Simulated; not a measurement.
V3Pt: a fit and a missing row

V3Pt, Pm-3m, a = 3.822 Å. The structure is a COD entry; whether it is the stable form wasn't checked. The program: r2SCAN, PAW, 500 eV, Γ-centred 12×12×12 mesh on 4 atoms, Gaussian smearing 0.10 eV; collinear spin, largest moment 0.7 μB. Symmetry fixes shape and atoms, so the cell is only scaled; pressure is positive in compression.

| V (Å³/atom) | P (GPa) |
| --- | --- |
| 12.282 | 34.15 |
| 12.700 | 23.18 |
| 13.119 | 13.70 |
| 13.538 | 5.90 |
| 13.956 | 0.00 |
| 14.375 | ? |
| 14.794 | -9.20 |
| 15.352 | -14.11 |

Problem. Take V0 = 13.956 Å³/atom, fit the third-order Birch–Murnaghan form to the other rows, and predict the missing pressure.

Solution. With the Eulerian strain f = ½[(V0/V)^(2/3) − 1] and y = P/[3f(1 + 2f)^(5/2)], the form is the line y = B0 + 1.5 B0 (B0′ − 4) f. Rows (f, y): 0.04446, 206.9; 0.03245, 203.5; 0.02105, 195.7; 0.01024, 182.6; -0.01906, 177.3; -0.03079, 179.1. Means f = 0.009725, y = 190.85; Σ(Δf)² = 0.004322, ΣΔfΔy = 1.762; the slope is their ratio. y = 186.9 + 407.7 f GPa, so B0 = 186.9 GPa and B0′ = 4 + 2 × (407.7)/(3 × 186.9) = 5.45. At V = 14.375, f = -0.00976, y = 182.92 and P = -5.10 GPa. The run gave -5.47 GPa, so the fit is 0.37 GPa too high, within twice the rms miss on the fitted rows (0.28 GPa). Note that the largest moment runs from 0.05 to 1.09 μB along the series.

The largest moment runs from 0.05 to 1.09 μB along the series, so B0 and B0′ hold the change of the moment too.

The state reached may not be the lowest one. Spin–orbit coupling is left out, which can shift energies with elements as heavy as these.

Wall times with 4 atoms in the input, where recorded: r2SCAN single point (7 runs), 1.9 to 5.7 min each; r2SCAN cell relaxation, 5.4 min. They ran on one thread of Arm Neoverse V1. Launch command: `dft run input.yaml --threads 1 --pin off --max-ram 2560MiB --backend cpu --events-out ev --progress --plain --runs-dir out`. This isn't a like-for-like benchmark. The hosts were shared with other jobs. The program was a development build.
